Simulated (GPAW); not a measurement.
HgS: equation of state with PBEsol+D3

HgS:

```xyz
2
Lattice="0.0000 2.9259 2.9259 2.9259 0.0000 2.9259 2.9259 2.9259 0.0000" Properties=species:S:1:pos:R:3 pbc="T T T"
Hg    0.0000    0.0000    0.0000
S     4.3888    4.3888    4.3888
```

Measurements of this composition are mostly on another form, of space group No. 152.

```json
{"Program": "GPAW 26.7.0", "Task": "equation of state", "Functional": "PBEsol", "Dispersion": "D3", "Potentials or basis": "PAW data sets generated in the run's folder for this functional", "Cutoff": "600 eV", "Basis": "pw", "k mesh": "6 × 6 × 6", "Occupations": "fermi-dirac, width 0.05 eV", "Spin": "no spin polarisation"}
```

```
Equilibrium volume                      : 24.75 Å³/atom
Bulk modulus                            : 67 GPa
Pressure derivative of the bulk modulus : 5.2
```

Energy against volume, from the lowest point:
```tsv
volume (Å³/atom)	energy (meV/atom)
23.544	13.13
24.045	4.06
24.546	0.00
25.047	0.39
25.548	4.69
26.049	12.48
26.550	23.29
```

Run time: 62 s on 1 thread of Arm Neoverse V2 (shared host), peak memory 0.23 GiB.

The run has no spin-orbit coupling, so splittings on Hg are missing.
